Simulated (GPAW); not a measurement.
A run of GPAW 26.7.0:

File run.py:

```python
import json
import numpy as np
from ase import Atoms
from ase.dft.bandgap import bandgap
from ase.io import write
from gpaw import GPAW, PW
from gpaw.response.g0w0 import G0W0

atoms = Atoms(['Sn', 'S', 'S'],
              cell=[[3.6631000401, 0.0, 0.0],
                    [-1.83155002, 3.1723376913, 0.0],
                    [0.0, 0.0, 5.9068620597]],
              scaled_positions=[[0.0, 0.0, 0.0],
                                [0.6666666667, 0.3333333333, 0.75],
                                [0.3333333333, 0.6666666667, 0.25]],
              pbc=True)

calc = GPAW(mode=PW(400),
            xc='PBE',
            kpts={'size': (4, 4, 2), 'gamma': True},
            occupations={'name': 'fermi-dirac', 'width': 0.001},
            nbands=24,
            convergence={'density': 1e-06},
            maxiter=150,
            txt='gpaw.txt')
atoms.calc = calc
energy = atoms.get_potential_energy()
calc.write('gs.gpw')
write('result.traj', atoms)
print(f'Energy: {energy:.6f} eV')
print('Fermi level:', round(calc.get_fermi_level(), 4), 'eV')
print(f'Gap: {bandgap(calc)[0]:.4f} eV, direct: {bandgap(calc, direct=True)[0]:.4f} eV')

calc.diagonalize_full_hamiltonian(nbands=156)
calc.write('full.gpw', mode='all')

ibz = calc.get_ibz_k_points()
gap, vbm, cbm = bandgap(calc, output=None)
gap, direct, _ = bandgap(calc, direct=True, output=None)
gamma = int(np.abs(ibz).sum(1).argmin())
kpts = sorted({gamma, vbm[1], cbm[1], direct[1]})
gw = G0W0(calc='full.gpw',
          filename='gw',
          ecut=98.7,
          ecut_extrapolation=True,
          relbands=(-2, 2),
          kpts=kpts,
          integrate_gamma='WS',
          ppa=True)
gw.calculate()
results = {mode: {key: np.asarray(r[key]).tolist() for key in ['f', 'eps', 'vxc', 'exx', 'sigma', 'Z', 'qp', 'sigma_eskn']}
           for mode, r in gw.all_results.items()}
json.dump({'kpts': ibz[kpts].tolist(), 'results': results}, open('gw.json', 'w'))
for mode, r in results.items():
    f, qp = np.array(r['f']), np.array(r['qp'])
    print(mode, 'quasiparticle energies (eV):')
    print(qp.round(3))
    print(mode, 'gap:', round(qp[f < 0.5].min() - qp[f > 0.5].max(), 4), 'eV')
```

Potentials or basis: GPAW PAW data sets (gpaw-data 1.2.1), pw.

Run with:

```sh
$ OMP_NUM_THREADS=1 python run.py
```

Hardware: 1 thread of Intel(R) Xeon(R) CPU @ 2.60GHz (Ice Lake) (shared host).

Problem. Estimate the wall time of this run.

Solution. Wall time 120 s on 1 thread of Intel(R) Xeon(R) CPU @ 2.60GHz (Ice Lake) (shared host), peak memory 0.35 GiB. Counts: scf iterations 12, plane waves 1260, bands 24, k points 8.
